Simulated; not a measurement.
# Diffusion barrier of Zn in ZnSe

How high is the barrier in ZnSe when Zn trades places with a neighbouring Zn vacancy? Supercell of 32 sites with charge -2; relaxed ends, then a climbing-image band.

Program: an electronic-structure code. Level of theory: DFT PBE, scalar-relativistic, plane waves, PAW. These are calculated values, not measurements.

**What was measured.**

From a printed reference work, data compilation, for a bulk crystal of ZnSe at 300 K: lattice constant a 5.6685 ± 0.0004 Å.

The results are compared with them further down.

## (1) The starting structure

It takes space group F-43m (No. 216, cubic). Conventional cell: a = 5.665 Å, b = 5.665 Å, c = 5.665 Å, α = 90.00°, β = 90.00°, γ = 90.00°. Zn (site symmetry -43m) has 4 Se at 2.45 Å as nearest neighbours. Se (site symmetry -43m) has 4 Zn at 2.45 Å as nearest neighbours.

As a file:

```
CELL_PARAMETERS angstrom
0.00000 2.83244 2.83244
2.83244 0.00000 2.83244
2.83244 2.83244 0.00000
ATOMIC_POSITIONS crystal
Zn 0.00000 0.00000 0.00000
Se 0.25000 0.25000 0.25000
```

Source of the structure: the Materials Project (structure only).

## (2) A first look at the start

input.yaml

```yaml
crystal:
  lattice:
    - [0.0, 2.83244254, 2.83244254]
    - [2.83244254, 0.0, 2.83244254]
    - [2.83244254, 2.83244254, 0.0]
  atoms:
    - { symbol: Zn, position: [0.0, 0.0, 0.0] }
    - { symbol: Se, position: [0.25, 0.25, 0.25] }
basis:
  ecutwfc: 420
kpoints:
  mp_grid: { grid: [6, 6, 6] }
hamiltonian:
  xc: pbe
scf:
  occupations: { method: gaussian, width: 0.1 }
output:
  forces: true
  stress: true
  eigenvalues: true
```

Command:

```bash
$ dft run input.yaml --threads 4 --pin off --max-ram 10240MiB --backend cpu --events-out ev --progress --plain --runs-dir out
```

Log:

```text
Warning: RAYON_NUM_THREADS=4 ignored (pool sized by the plan → 4); use --threads N
Engine: dft, aarch64-unknown-linux-gnu
Pseudopotentials: kind: paw
Pseudopotential: Zn, paw, valence charge 12, recommended cutoff 420 eV (normal), Zn.paw
Pseudopotential: Se, paw, valence charge 16, recommended cutoff 420 eV (normal), Se.paw
Functional definition: PBE
  parameter kappa = 0.804
  parameter beta = 0.06672455060314922
  exchange = pbe_x(kappa = kappa, mu = beta*pi^2/3)
  correlation = pbe_c(beta = beta)
Crystal: 2 atoms, lattice volume = 45.448 Å³
Basis set: ecut = 420 eV, 893 PW (Γ), exchange–correlation on 54×54×54 points (8 copies of the dense FFT grid, shifted against one another)
Bands: 18, of which v1, the nominal top of the filled ones, is band 14 counted from 1 (13 counted from 0)
Symmetry: 24 space group operations
Space group: F-43m (ITA 216), of the structure as read, at distance tolerance 3.6e-5 Å
k-points: 16 of 216 (time reversal used)
Non-local potential: Zn, projectors of the file, l = 0: 2, l = 1: 2, l = 2: 3, l = 3: 1
Non-local potential: Se, projectors of the file, l = 0: 2, l = 1: 2, l = 2: 3, l = 3: 1
PAW form: soft (Blöchl's): semilocal exchange-correlation on the pseudo side does not see the compensation charge
PAW one-centre angular grid: Zn, 590 points (default); XC on 64 Gauss nodes
PAW one-centre angular grid: Se, 590 points (default); XC on 64 Gauss nodes
Initial density: superposition of atomic densities (neutral atoms: chi_scale 0, normalization atom), corrected by the library's trained network
Initial wavefunctions: pseudopotential atomic-orbital guess
Functional: x = pbe(κ = 0.804, μ = 0.2195149727645171), c = pbe(β = 0.06672455060314922)
SCF iter   1: F=—  HF=-8789.520255 eV  |F-HF|=—  |Δ(HF+E_count)|=         —  Δρ=6.51e-4  dr2=2.62e-4  ethr=1.77e-3  ⟨swp⟩=5.2  Hψ=1441  notcnv=0
preconditioner: auto → none  [insulator: Δε(μ)=1.287 eV  Ē_g=11.925 eV  σ=0.100 eV  W_gap=1.00  n_scr=14 (ndim 8)  ℏωp=23.4 eV  f_vac=0.121  D(μ)=0.00/eV (n_scr^D=0)  ε∞_Penn≈4.8]
SCF iter   2: F=—  HF=-8789.520168 eV  |F-HF|=—  |Δ(HF+E_count)|=   8.72e-5  Δρ=3.21e-4  dr2=2.55e-5  ethr=9.37e-7  ⟨swp⟩=2.0  Hψ=640  notcnv=0
SCF iter   3: F=—  HF=-8789.520182 eV  |F-HF|=—  |Δ(HF+E_count)|=   1.48e-5  Δρ=1.45e-4  dr2=4.44e-6  ethr=9.09e-8  ⟨swp⟩=2.2  Hψ=483  notcnv=0
SCF iter   4: F=—  HF=-8789.520185 eV  |F-HF|=—  |Δ(HF+E_count)|=   2.21e-6  Δρ=6.66e-5  dr2=7.14e-7  ethr=1.58e-8  ⟨swp⟩=2.0  Hψ=416  notcnv=0
SCF iter   5: F=—  HF=-8789.520187 eV  |F-HF|=—  |Δ(HF+E_count)|=   2.77e-6  Δρ=1.99e-5  dr2=1.90e-7  ethr=2.55e-9  ⟨swp⟩=2.0  Hψ=512  notcnv=0
SCF iter   6: F=-8789.520188 eV  HF=-8789.520188 eV  |F-HF|=9.27e-9  |Δ(HF+E_count)|=   1.84e-7  Δρ=3.79e-6  dr2=4.55e-9  ethr=3.57e-10  ⟨swp⟩=5.7  Hψ=1355  notcnv=0
SCF 1 converged in 6 iterations: F = -8789.520188 eV  dr2 = 4.55e-9
SCF converged after 6 iterations
Free energy (F): -8789.520188 eV
Harris-Foulkes:  -8789.520188 eV  (|F-HF|=9.27e-9)
Internal energy: -8789.520188 eV  (E = F + TS)
E sigma→0 (E₀):  -8789.520188 eV
Fermi energy:    7.452005 eV
--- Per-component energies (eV) ---
  E_band       = -380.897493
  E_kinetic    = 250.209462
  E_local      = -4388.882407  (includes V_loc(G=0)·N_el)
  E_nonlocal   = 18.349272
  E_hartree    = 2033.920559
  E_xc         = -241.540260
  E_vxc        = -150.342043  (∫ρ·V_xc dr)
  E_paw        = -3739.329052  (= ΣΔE_a)
  E_vpaw       = -178.071307  (= ΣTr[D̂ρ^β])
  E_aug_tail   = -0.000894  (compensation charges beyond the density's cutoff)
  E_ewald      = -2722.246869
  E_smearing   = -0.000000  (= −TS)
  E_closure    = -0.000000  (closes the sum)
  Σ components = -8789.520188   (vs F -8789.520188, Δ=0.00e0)
--- Forces (eV/Å), atoms counted from 1 ---
  atom   1  Zn     0.00000000     0.00000000     0.00000000
  atom   2  Se    -0.00000000     0.00000000     0.00000000
  max |Σ_I F_I| component: 1.39e-16 eV/Å
--- Stress (GPa, compression-positive) ---
        2.221882      -0.000000      -0.000000
       -0.000000       2.221882       0.000000
        0.000000       0.000000       2.221882
  P = ⅓ Tr σ = 2.2219 GPa (22.219 kbar)
--- Band table (eV; the first three rows and the last of 16) ---
  k-point 0: bands = ["-40.0477", "-40.0477", "-40.0477", "-40.0432", "-40.0432", "-6.4695", "0.2545", "0.2545", "0.2545", "0.6268", "0.6268", "6.8016", "6.8016", "6.8016", "8.0940", "12.6094", "12.6094", "12.6094"]
  k-point 1: bands = ["-40.0477", "-40.0476", "-40.0476", "-40.0432", "-40.0432", "-6.2946", "0.2707", "0.2812", "0.2812", "0.6250", "0.6250", "4.8952", "6.5484", "6.5484", "9.3557", "12.6776", "13.0123", "13.0123"]
  k-point 2: bands = ["-40.0476", "-40.0475", "-40.0475", "-40.0432", "-40.0432", "-5.9019", "0.3261", "0.3261", "0.4249", "0.6333", "0.6333", "2.7403", "6.1197", "6.1197", "9.4847", "13.2844", "13.2844", "14.3743"]
  k-point 15: bands = ["-40.0477", "-40.0474", "-40.0473", "-40.0433", "-40.0431", "-5.4049", "0.3523", "0.4723", "0.5452", "0.6410", "0.8982", "2.0909", "4.1719", "4.2427", "11.2702", "11.6130", "15.0740", "15.4107"]
```

Run time: 0.9 s. Hardware: 4 threads of Arm Neoverse V2, shared host; peak memory 0.31 GiB.

Read-out: pressure 2.2 GPa, largest force 0.00 eV/Å, gap on this mesh 1.29 eV. By this gap the next run takes a mesh of 8×8×8 and a smearing of 0.02 eV.

## (3) Relaxing cell and atoms

Edit input.yaml of step 2 so:

```diff
@@ -11,3 +11,3 @@
 kpoints:
-  mp_grid: { grid: [6, 6, 6] }
+  mp_grid: { grid: [8, 8, 8] }
 hamiltonian:
@@ -15,3 +15,3 @@
 scf:
-  occupations: { method: gaussian, width: 0.1 }
+  occupations: { method: gaussian, width: 0.02 }
 output:
@@ -20 +20,10 @@
   eigenvalues: true
+  write_density: true
+  write_potential: true
+  elf: true
+  volumetric_format: npy
+relax:
+  adjacent_minimum: "off"
+  f_tol: 0.005
+  max_steps: 80
+  cell: { stress_tol: 0.05 }
```

Command:

```bash
$ dft run input.yaml --threads 4 --pin off --max-ram 10240MiB --backend cpu --events-out ev --progress --plain --runs-dir out
```

Log:

```text
Warning: RAYON_NUM_THREADS=4 ignored (pool sized by the plan → 4); use --threads N
[... 9 set-up lines as earlier in the session ...]
Crystal: 2 atoms, lattice volume = 45.448 Å³
Basis set: ecut = 420 eV, 893 PW (Γ), exchange–correlation on 54×54×54 points (8 copies of the dense FFT grid, shifted against one another)
Bands: 18, of which v1, the nominal top of the filled ones, is band 14 counted from 1 (13 counted from 0)
[... 2 set-up lines as earlier in the session ...]
k-points: 29 of 512 (time reversal used)
[... 8 set-up lines as earlier in the session ...]
SCF iter   1: F=—  HF=-8789.525558 eV  |F-HF|=—  |Δ(HF+E_count)|=         —  Δρ=7.88e-4  dr2=4.18e-4  ethr=1.77e-3  ⟨swp⟩=5.9  Hψ=2672  notcnv=0
preconditioner: auto → none  [insulator: Δε(μ)=1.286 eV  Ē_g=11.926 eV  σ=0.020 eV  W_gap=1.00  n_scr=14 (ndim 8)  ℏωp=23.4 eV  f_vac=0.121  D(μ)=0.00/eV (n_scr^D=0)  ε∞_Penn≈4.8]
SCF iter   2: F=—  HF=-8789.525354 eV  |F-HF|=—  |Δ(HF+E_count)|=   2.04e-4  Δρ=3.94e-4  dr2=3.71e-5  ethr=1.49e-6  ⟨swp⟩=2.1  Hψ=1255  notcnv=0
SCF iter   3: F=—  HF=-8789.525370 eV  |F-HF|=—  |Δ(HF+E_count)|=   1.63e-5  Δρ=1.69e-4  dr2=7.11e-6  ethr=1.32e-7  ⟨swp⟩=2.0  Hψ=825  notcnv=0
SCF iter   4: F=—  HF=-8789.525371 eV  |F-HF|=—  |Δ(HF+E_count)|=   1.45e-6  Δρ=7.65e-5  dr2=9.92e-7  ethr=2.54e-8  ⟨swp⟩=2.0  Hψ=754  notcnv=0
SCF iter   5: F=—  HF=-8789.525375 eV  |F-HF|=—  |Δ(HF+E_count)|=   3.56e-6  Δρ=1.68e-5  dr2=1.99e-7  ethr=3.54e-9  ⟨swp⟩=2.0  Hψ=928  notcnv=0
SCF iter   6: F=-8789.525375 eV  HF=-8789.525375 eV  |F-HF|=6.39e-9  |Δ(HF+E_count)|=   1.67e-8  Δρ=3.95e-6  dr2=6.04e-9  ethr=3.57e-10  ⟨swp⟩=9.0  Hψ=4046  notcnv=0
SCF 1 converged in 6 iterations: F = -8789.525375 eV  dr2 = 6.04e-9
  Residual-converged pass: ⟨swp⟩=1.0  Hψ=638  notcnv=0  max |occ|·‖R‖ = 6.9e-9 eV (tolerance 1.0e-8 eV)  dr2=6.04e-9  dr2_onsite=7.54e-9  max |Δocc| = 0.0e0
relax step   1: F+E_penalty+E_count = -8789.52537487 eV  Δ(F+E_penalty+E_count) = +0.000e0 eV  max|allowed force component| = 1.434e-16 eV/Å  Δτ_max = 0.0000 Å  P = +2.199 GPa  Ω = 45.448 Å³  (6 SCF iters, dr2 threshold 1.00e-7 eV, accepted)
Crystal: 2 atoms, lattice volume = 46.654 Å³
Basis set: ecut = 420 eV, 941 PW (Γ), exchange–correlation on 54×54×54 points (8 copies of the dense FFT grid, shifted against one another)
Initial density: handed on by an earlier stage of this run
Initial wavefunctions: those handed on with the density
iter 1 solved again at ethr=1.36e-6 eV; its pass at ethr=3.10e-3 eV (dr2=3.80e-4 eV) is discarded
SCF iter   1: F=—  HF=-8789.535247 eV  |F-HF|=—  |Δ(HF+E_count)|=         —  Δρ=8.24e-4  dr2=3.95e-4  ethr=1.36e-6  ⟨swp⟩=2.1  Hψ=3265  notcnv=0
preconditioner: auto → none  [insulator: Δε(μ)=1.196 eV  Ē_g=11.782 eV  σ=0.020 eV  W_gap=1.00  n_scr=14 (ndim 8)  ℏωp=23.1 eV  f_vac=0.127  D(μ)=0.00/eV (n_scr^D=0)  ε∞_Penn≈4.8]
SCF iter   2: F=—  HF=-8789.535201 eV  |F-HF|=—  |Δ(HF+E_count)|=   4.64e-5  Δρ=5.59e-4  dr2=8.61e-5  ethr=1.36e-6  ⟨swp⟩=2.0  Hψ=804  notcnv=0
SCF iter   3: F=—  HF=-8789.535203 eV  |F-HF|=—  |Δ(HF+E_count)|=   2.12e-6  Δρ=1.97e-4  dr2=2.01e-5  ethr=3.08e-7  ⟨swp⟩=2.0  Hψ=754  notcnv=0
SCF iter   4: F=—  HF=-8789.535198 eV  |F-HF|=—  |Δ(HF+E_count)|=   5.46e-6  Δρ=7.38e-5  dr2=1.31e-6  ethr=7.18e-8  ⟨swp⟩=2.0  Hψ=759  notcnv=0
SCF iter   5: F=-8789.535198 eV  HF=-8789.535198 eV  |F-HF|=1.58e-8  |Δ(HF+E_count)|=   2.18e-7  Δρ=1.07e-5  dr2=6.35e-8  ethr=7.14e-10  ⟨swp⟩=10.0  Hψ=4461  notcnv=0
SCF 2 converged in 5 iterations: F = -8789.535198 eV  dr2 = 6.35e-8
relax step   2: F+E_penalty+E_count = -8789.53519794 eV  Δ(F+E_penalty+E_count) = -9.823e-3 eV  max|allowed force component| = 4.973e-17 eV/Å  Δτ_max = 0.0000 Å  P = +0.555 GPa  Ω = 46.654 Å³  energy of the carried Pulay correction = -4.026e-4 eV  (5 SCF iters, dr2 threshold 2.00e-7 eV, accepted)
Crystal: 2 atoms, lattice volume = 47.077 Å³
iter 1 solved again at ethr=2.00e-7 eV; its pass at ethr=3.10e-3 eV (dr2=5.60e-5 eV) is discarded
SCF iter   1: F=—  HF=-8789.535840 eV  |F-HF|=—  |Δ(HF+E_count)|=         —  Δρ=2.76e-4  dr2=4.63e-5  ethr=2.00e-7  ⟨swp⟩=2.3  Hψ=3166  notcnv=0
preconditioner: auto → none  [insulator: Δε(μ)=1.157 eV  Ē_g=11.746 eV  σ=0.020 eV  W_gap=1.00  n_scr=14 (ndim 8)  ℏωp=23.0 eV  f_vac=0.127  D(μ)=0.00/eV (n_scr^D=0)  ε∞_Penn≈4.8]
SCF iter   2: F=—  HF=-8789.535829 eV  |F-HF|=—  |Δ(HF+E_count)|=   1.10e-5  Δρ=1.96e-4  dr2=1.05e-5  ethr=1.65e-7  ⟨swp⟩=2.0  Hψ=745  notcnv=0
SCF iter   3: F=—  HF=-8789.535830 eV  |F-HF|=—  |Δ(HF+E_count)|=   9.55e-7  Δρ=6.47e-5  dr2=2.28e-6  ethr=3.73e-8  ⟨swp⟩=2.0  Hψ=754  notcnv=0
SCF iter   4: F=-8789.535830 eV  HF=-8789.535830 eV  |F-HF|=3.60e-8  |Δ(HF+E_count)|=   3.65e-7  Δρ=2.47e-5  dr2=1.47e-7  ethr=7.14e-10  ⟨swp⟩=6.6  Hψ=3518  notcnv=0
SCF 3 converged in 4 iterations: F = -8789.535830 eV  dr2 = 1.47e-7
relax step   3: F+E_penalty+E_count = -8789.53582994 eV  Δ(F+E_penalty+E_count) = -6.320e-4 eV  max|allowed force component| = 3.990e-17 eV/Å  Δτ_max = 0.0000 Å  P = +0.034 GPa  Ω = 47.077 Å³  energy of the carried Pulay correction = -5.410e-4 eV  (4 SCF iters, dr2 threshold 2.00e-7 eV, accepted)
Basis set: ecut = 420 eV, 941 PW (Γ), exchange–correlation on 60×60×60 points (8 copies of the dense FFT grid, shifted against one another)
Initial wavefunctions: pseudopotential atomic-orbital guess (no wavefunctions were taken with the density)
iter 1 solved again at ethr=1.16e-7 eV; its pass at ethr=3.10e-3 eV (dr2=3.25e-5 eV) is discarded
SCF iter   1: F=—  HF=-8789.528137 eV  |F-HF|=—  |Δ(HF+E_count)|=         —  Δρ=7.56e-4  dr2=1.11e-5  ethr=1.16e-7  ⟨swp⟩=2.8  Hψ=3822  notcnv=0
preconditioner: auto → none  [insulator: Δε(μ)=1.160 eV  Ē_g=11.755 eV  σ=0.020 eV  W_gap=1.00  n_scr=14 (ndim 8)  ℏωp=23.0 eV  f_vac=0.127  D(μ)=0.00/eV (n_scr^D=0)  ε∞_Penn≈4.8]
SCF iter   2: F=—  HF=-8789.534253 eV  |F-HF|=—  |Δ(HF+E_count)|=   6.12e-3  Δρ=3.77e-4  dr2=2.48e-6  ethr=3.95e-8  ⟨swp⟩=2.0  Hψ=877  notcnv=0
SCF iter   3: F=—  HF=-8789.535967 eV  |F-HF|=—  |Δ(HF+E_count)|=   1.71e-3  Δρ=1.65e-4  dr2=5.70e-7  ethr=8.87e-9  ⟨swp⟩=2.0  Hψ=807  notcnv=0
SCF iter   4: F=—  HF=-8789.536354 eV  |F-HF|=—  |Δ(HF+E_count)|=   3.87e-4  Δρ=2.27e-5  dr2=4.94e-8  ethr=2.04e-9  ⟨swp⟩=2.0  Hψ=782  notcnv=0
SCF iter   5: F=—  HF=-8789.536360 eV  |F-HF|=—  |Δ(HF+E_count)|=   6.40e-6  Δρ=7.15e-6  dr2=1.54e-8  ethr=1.76e-10  ⟨swp⟩=2.2  Hψ=890  notcnv=0
SCF iter   6: F=—  HF=-8789.536360 eV  |F-HF|=—  |Δ(HF+E_count)|=   2.34e-8  Δρ=2.02e-6  dr2=7.82e-10  ethr=5.50e-11  ⟨swp⟩=2.0  Hψ=754  notcnv=0
SCF iter   7: F=—  HF=-8789.536360 eV  |F-HF|=—  |Δ(HF+E_count)|=   2.92e-8  Δρ=3.35e-7  dr2=3.32e-11  ethr=2.79e-12  ⟨swp⟩=2.0  Hψ=778  notcnv=0
SCF iter   8: F=-8789.536360 eV  HF=-8789.536360 eV  |F-HF|=1.09e-11  |Δ(HF+E_count)|=   1.02e-9  Δρ=9.36e-8  dr2=8.10e-12  ethr=1.00e-12  ⟨swp⟩=5.2  Hψ=2211  notcnv=0
SCF 4 converged in 8 iterations: F = -8789.536360 eV  dr2 = 8.10e-12
relax step   4: F+E_penalty+E_count = -8789.53636023 eV  Δ(F+E_penalty+E_count) = -5.303e-4 eV  max|allowed force component| = 2.718e-17 eV/Å  Δτ_max = 0.0000 Å  P = +0.032 GPa  Ω = 47.077 Å³  stress off target by 3.23e-2 GPa  SCF on the basis re-selected at this cell (its energy is not comparable with the rows above)  (8 SCF iters)
basis re-selected at this cell: Δ(F+E_penalty+E_count) = -5.303e-4 eV, ΔP = -0.001 GPa vs the last step (what re-selecting the basis moved, of the pressure what is left beyond the Pulay correction that the steps carried, after the strain that the cell walked since its last selection, with what the two solves' SCF thresholds leave and, on support functions, any second-order correction that the steps lacked; it is no measure of the basis error at this ecutwfc). The dense FFT grid was sized anew with the basis: this SCF ran on 30×30×30 points, the steps before it on 27×27×27, so part of this shift can come from that change (see relax.cell in the input reference). This SCF's stress stands 3.23e-2 GPa from its target on what of the cell is left free (relax.cell.stress_tol is 5.00e-2 GPa) and its largest allowed force component is 2.72e-17 eV/Å (relax.f_tol is 5.00e-3 eV/Å): within both
SCF converged after 8 iterations
Free energy (F): -8789.536360 eV
Harris-Foulkes:  -8789.536360 eV  (|F-HF|=1.09e-11)
Internal energy: -8789.536360 eV  (E = F + TS)
E sigma→0 (E₀):  -8789.536360 eV
Fermi energy:    6.901388 eV
--- Per-component energies (eV) ---
  E_band       = -391.591471
  E_kinetic    = 249.347898
  E_local      = -4441.493329  (includes V_loc(G=0)·N_el)
  E_nonlocal   = 18.688271
  E_hartree    = 2055.207315
  E_xc         = -241.035452
  E_vxc        = -149.663509  (∫ρ·V_xc dr)
  E_paw        = -3739.765444  (= ΣΔE_a)
  E_vpaw       = -178.884662  (= ΣTr[D̂ρ^β])
  E_aug_tail   = -0.000935  (compensation charges beyond the density's cutoff)
  E_ewald      = -2690.484685
  E_smearing   = -0.000000  (= −TS)
  E_closure    = 0.000000  (closes the sum)
  Σ components = -8789.536360   (vs F -8789.536360, Δ=0.00e0)
--- Forces (eV/Å), atoms counted from 1 ---
  atom   1  Zn     0.00000000     0.00000000    -0.00000000
  atom   2  Se    -0.00000000     0.00000000     0.00000000
  max |Σ_I F_I| component: 6.01e-17 eV/Å
--- Stress (GPa, compression-positive) ---
        0.032324      -0.000000      -0.000000
       -0.000000       0.032324       0.000000
       -0.000000       0.000000       0.032324
  P = ⅓ Tr σ = 0.0323 GPa (0.323 kbar)
--- Band table (eV; the first three rows and the last of 29) ---
  k-point 0: bands = ["-40.4589", "-40.4589", "-40.4589", "-40.4550", "-40.4550", "-6.7271", "-0.0995", "-0.0995", "-0.0995", "0.2415", "0.2415", "6.3239", "6.3239", "6.3239", "7.4785", "12.1430", "12.1430", "12.1430"]
  k-point 1: bands = ["-40.4589", "-40.4588", "-40.4588", "-40.4550", "-40.4550", "-6.6329", "-0.0907", "-0.0848", "-0.0848", "0.2403", "0.2403", "5.0283", "6.1814", "6.1814", "8.4732", "12.0592", "12.3854", "12.3854"]
  k-point 2: bands = ["-40.4588", "-40.4588", "-40.4588", "-40.4550", "-40.4550", "-6.3893", "-0.0526", "-0.0526", "-0.0324", "0.2417", "0.2417", "3.3646", "5.8752", "5.8752", "8.9829", "12.7531", "12.7531", "12.7942"]
  k-point 28: bands = ["-40.4588", "-40.4588", "-40.4586", "-40.4550", "-40.4549", "-5.7421", "0.0155", "0.0905", "0.2138", "0.2155", "0.5153", "1.8032", "3.6996", "3.8172", "11.7196", "11.8073", "13.2178", "14.0402"]
--- Relaxed structure (3 steps of the walk, 3 accepted, 1 SCFs on fresh bases) ---
  F+E_penalty+E_count = -8789.53636023 eV   max|allowed force component| = 2.718e-17 eV/Å   (the final SCF, on the basis selected at the relaxed cell)
  cell:  # Å, volume = 47.0765 Å³
    - [-1.528611609868678e-34, 2.865880589115612, 2.865880589115612]
    - [2.865880589115612, 3.872482745000649e-33, 2.865880589115612]
    - [2.865880589115612, 2.865880589115612, 4.127251346645428e-33]
  atoms:
    - { symbol: Zn, position: [-3.1731175290874926e-34, 2.946466277009814e-34, 5.7796069279807895e-34] }
    - { symbol: Se, position: [0.25, 0.25, 0.25] }
```

Wall time 2.7 s (4 threads of Arm Neoverse V2, shared host); peak memory 0.38 GiB.

The steps of the relaxation:

| step | energy from step 1 (eV/cell) | largest force component (eV/Å) | pressure (GPa) | volume (Å³) |
| --- | --- | --- | --- | --- |
| 1 | 0.0000 | 0.0000 | 2.20 | 45.45 |
| 2 | -0.0098 | 0.0000 | 0.56 | 46.65 |
| 3 | -0.0105 | 0.0000 | 0.03 | 47.08 |
| 4 | -0.0110 | 0.0000 | 0.03 | 47.08 |

Step 1 is the start. Step 4 repeats the geometry before it on a plane-wave basis chosen anew for that cell, so its energy need not be comparable with the rows above.

Lengths and angles in the start's conventional setting:

|  | before | after | change |
| --- | --- | --- | --- |
| a (Å) | 5.665 | 5.732 | +1.2 % |
| b (Å) | 5.665 | 5.732 | +1.2 % |
| c (Å) | 5.665 | 5.732 | +1.2 % |
| volume (Å³/atom) | 22.72 | 23.54 | +3.6 % |
| shortest distance (Å) | 2.453 | 2.482 | +1.2 % |
| space group (0.01 Å) | F-43m | F-43m | same |

The run keeps the 24 symmetry operations of the start, so it could not have lowered the symmetry.

The maps below are laid out on this run's own conventional cell (a, b, c = 5.732, 5.732, 5.732 Å).

Density in a lattice plane of the grid's cell (edges 5.73 and 5.73 Å, at 0.000 of the third edge), which holds Zn.

Ten even steps from '0' (0.01 e/Å³) to '9' (46.00 e/Å³):
```
420000000000000000000002
000000000000000000000000
000000000000000000000000
000000000000000000000000
000000000000000000000000
000000000000000000000000
000000000000000000000000
000000000000000000000000
000000000002420000000000
000000000015951000000000
000000000002420000000000
000000000000000000000000
000000000000000000000000
000000000000000000000000
000000000000000000000000
000000000000000000000000
000000000000000000000000
000000000000000000000000
420000000000000000000002
951000000000000000000015
```
Columns run along the first of these edges and rows up along the second, over one cell in 24 and 20 even steps from the bottom left corner. Atoms in the plane (fractional): Zn at (0.00, 0.00), Zn at (0.50, 0.50).

ELF in the same plane.

Ten even steps from ' ' (0.00) to '@' (0.54):
```
    ..::------::..              ..::------::..  
....::----======--..          ..--======----::..
--------++**##**++--....  ....--++**##**++------
::----++##%%@@%%##++--......--++##%%@@%%##++----
::--==**%%@@@@@@%%**==--::--==**%%@@@@@@%%**==--
....--++##%%@@%%##++----::----++##%%@@%%##++--..
  ....--++**##**++--------------++**##**++--....
      ..--======----::......::----======--..    
        ..::------::..      ..::------::..      
          ..::::--::          ::--::::..        
        ..::------::..      ..::------::..      
      ..--======----::......::----======--..    
  ....--++**##**++--------------++**##**++--....
....--++##%%@@%%##++----::----++##%%@@%%##++--..
::--==**%%@@@@@@%%**==--::--==**%%@@@@@@%%**==--
::----++##%%@@%%##++--......--++##%%@@%%##++----
--------++**##**++--....  ....--++**##**++------
....::----======--..          ..--======----::..
    ..::------::..              ..::------::..  
      ::--::::..                  ..::::--::    
```
Columns run along the first of these edges and rows up along the second, over one cell in 24 and 20 even steps from the bottom left corner. Atoms in the plane (fractional): Zn at (0.00, 0.00), Zn at (0.50, 0.50).

Both are smooth fields of the valence electrons: close to the nuclei they are not physical.

Maxima of ELF outside the ion cores: 0.83 in the shell around Se, 0.8 Å from Se.

(Continued in part 2 of 3.)
